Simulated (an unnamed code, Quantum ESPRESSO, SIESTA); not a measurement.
ZrPbO3: 5 runs at one level of theory

```
Pb Zr O
1.0
     4.20893    0.00000    0.00000
     0.00000    4.20893    0.00000
     0.00000    0.00000    4.20893
Pb Zr O
1 1 3
Direct
  0.50000 0.50000 0.50000
  0.00000 0.00000 0.00000
  0.00000 0.50000 0.00000
  0.00000 0.00000 0.50000
  0.50000 0.00000 0.00000
```

The cell is a database's computed one, not the measured one.

Alike in all runs: task band structure; functional PBEsol; k mesh 6 × 6 × 6; occupations fermi-dirac, width 0.05 eV; no spin polarisation; no spin-orbit coupling. Pressure is positive in compression and, in plane waves, holds the error of the finite cutoff. Gaps are the smaller of the mesh's and the band path's.

```csv
program and potentials,plane-wave cutoff (eV),notes,band gap (eV),pressure (GPa)
"SIESTA, files PseudoDojo sr-pbesol-0.4.1-standard, DZP (energy shift 0.003 Ry; two zetas on semicore shells)",-,atomic basis; 8.8 valence electrons an atom on average,2.17,-4.96
"Quantum ESPRESSO, GBRV 1.5 PBEsol",612,8.8 valence electrons an atom on average,2.20,-7.52
"unnamed code, all-electron LAPW, scalar-relativistic",-,-,2.19,-7.42
"Quantum ESPRESSO, PseudoDojo 0.4.1 SR PBEsol standard",1143,8.8 valence electrons an atom on average,2.20,-7.55
"Quantum ESPRESSO, PseudoDojo 0.4 SR PBEsol stringent",1252,10.4 valence electrons an atom on average,2.20,-7.52
```

The band gap spans 2.17 (SIESTA, files PseudoDojo sr-pbesol-0.4.1-standard, DZP (energy shift 0.003 Ry; two zetas on semicore shells)) to 2.20 eV (Quantum ESPRESSO, PseudoDojo 0.4 SR PBEsol stringent), with all-electron results at 2.19. The pressure spans -7.55 (Quantum ESPRESSO, PseudoDojo 0.4.1 SR PBEsol standard) to -4.96 GPa (SIESTA, files PseudoDojo sr-pbesol-0.4.1-standard, DZP (energy shift 0.003 Ry; two zetas on semicore shells)), with all-electron results at -7.42. The pressure on the cell as given of SIESTA, files PseudoDojo sr-pbesol-0.4.1-standard, DZP (energy shift 0.003 Ry; two zetas on semicore shells) lies far from the others; the cause wasn't traced. Spin-orbit coupling, left out here, moves the band edges of heavy atoms. Rows in atomic bases carry the error of their basis and grid, which can be large.

The functional is the same throughout but for its coding, so the spread measures potentials, basis and numerics; runs on potential files found faulty are left out.

Wall times with 5 atoms in the input: PBEsol band structure in the unnamed code, 8.5 s on 4 threads of Intel Xeon Platinum 8488C (Sapphire Rapids). Each time covers all that its run computed. The hosts were shared with other jobs. The unnamed code was a development build. Quantum ESPRESSO was version 7.5.
